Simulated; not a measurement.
The system is WS2 (Tungstenite).

```
W S
1.0
     3.18000    0.00000    0.00000
    -1.59000    2.75396    0.00000
     0.00000    0.00000   12.50000
W S
2 4
Direct
  0.66667 0.33333 0.75000
  0.33333 0.66667 0.25000
  0.66667 0.33333 0.37500
  0.33333 0.66667 0.87500
  0.66667 0.33333 0.12500
  0.33333 0.66667 0.62500
```

Base run:

- Program: an electronic-structure code
- Functional: LDA
- Potentials or basis: all-electron LAPW, scalar-relativistic
- Cutoff: 260 eV
- Density cutoff: 1039 eV
- Basis error allowed: 0.002 eV/atom
- k mesh: 10 × 10 × 3
- Occupations: fermi-dirac, width 0.05 eV
- Spin: no spin polarisation

Its results: band gap on the k mesh 1.04 eV, indirect (least direct gap 2.06 eV); pressure -5.6 GPa; largest force 0.356 eV/Å.

Q: After a change of settings the same cell gave: band gap on the k mesh 1.12 eV, indirect (least direct gap 2.09 eV); pressure 2.3 GPa; largest force 0.133 eV/Å. Which change was it?
A. functional from LDA to PBEsol
B. functional from LDA to r2SCAN
C. functional from LDA to PBE

A: C.

PBE binds less tightly than LDA, so the same cell stands under more pressure.

Caveats: spin-orbit coupling is left out, which moves the levels of the heavy elements; this functional lacks dispersion, which binds the layers, so the pressure and a relaxed spacing across them are unreliable (some runs).

Not every run made on this cell is shown here.

Wall-clock times with 6 atoms in the input: PBE single point, 22 s; PBEsol band structure, 29 s; PBE band structure, 31 s; LDA band structure, 31 s; r2SCAN band structure, 33 s. They ran on 4 threads of Arm Neoverse V2 or Intel Xeon Platinum 8259CL (Skylake/Cascade Lake). Each time covers all that its run computed. The hosts were shared, and the program was a development build.
